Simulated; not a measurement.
**Energy ranking of RbAu structures**

Theory: DFT PBE, scalar-relativistic, plane waves, PAW. All cells share a 420 eV cutoff and Γ-centred k meshes spaced at most about 0.3 Å⁻¹ (about 0.25 or finer for metals, 2π included). No spin polarisation.

Formation energies are uncorrected and refer to the elements' standard structures at the same level.

These are static total energies at zero pressure. Larger cells and other orderings weren't all tried, so the list isn't exhaustive. Spin–orbit coupling, which can matter for Au, is left out. Kohn–Sham gaps at this level usually fall short of measured ones.

Invented guesses and database cells were relaxed alike, and ends that match in structure were merged. ΔE counts from the first row. Coordination counts all near atoms (those within 1.25 times the shortest distance at each site; a plus sign parts nearer from farther groups). The ends were matched against large subsets of the Crystallography Open Database and the Materials Project, so a missing match doesn't prove that a structure is unreported.

```csv
#,reached from,type and space group,atoms,Å³/atom,coordination,ΔE (meV/atom),gap on mesh (eV),in databases,checks
1,a measured cell (COD),"caesium chloride, Pm-3m (No. 221)",2,36.9,"Rb 8+6, Au 8+6",0,0.41,COD,-
2,rock salt type (Fm-3m),"rock salt, Fm-3m (No. 225)",2,45.3,"Rb 6, Au 6",15,2.32,no match,-
3,close-packed layers stacked AB,"tungsten carbide, P-6m2 (No. 187)",2,44.6,"Rb 6+2, Au 6+2",41,1.91,no match,no imaginary mode on a 2×2×2 q mesh
4,NaTl (B32) type (Fd-3m),"NaTl (B32), Fd-3m (No. 227)",4,32.1,"Rb 8+6, Au 8+6",120,0.00,no match,-
```

The lowest: Space group Pm-3m (No. 221), cubic, a = 4.195 Å. Rb has 8 Au at 3.63 Å and 6 Rb at 4.20 Å; around Au lie 8 Rb at 3.63 Å and 6 Au at 4.20 Å. Its energy over the elements is −0.272 eV/atom. It is a structure that the Crystallography Open Database (COD) lists.

```
Rb Au
1.0
     4.19523    0.00000    0.00000
     0.00000    4.19523    0.00000
     0.00000    0.00000    4.19523
Rb Au
1 1
Direct
  0.50000 0.50000 0.50000
  0.00000 0.00000 0.00000
```

The second: Space group Fm-3m (No. 225), cubic, a = 7.128 Å. Rb is surrounded by 6 Au at 3.56 Å; Au is surrounded by 6 Rb at 3.56 Å. Counting all near atoms, the first has Rb 8+6, Au 8+6 and the second has Rb 6, Au 6. Cells relaxed within their symmetry can be saddle points.

```yaml
crystal:
  lattice:
    - [0.00000, 3.56404, 3.56404]
    - [3.56404, 0.00000, 3.56404]
    - [3.56404, 3.56404, 0.00000]
  atoms:
    - { symbol: Rb, position: [0.00000, 0.00000, 0.00000] }
    - { symbol: Au, position: [0.50000, 0.50000, 0.50000] }
```

Some candidate types were left out of the draw beforehand, so a known form may be missing.
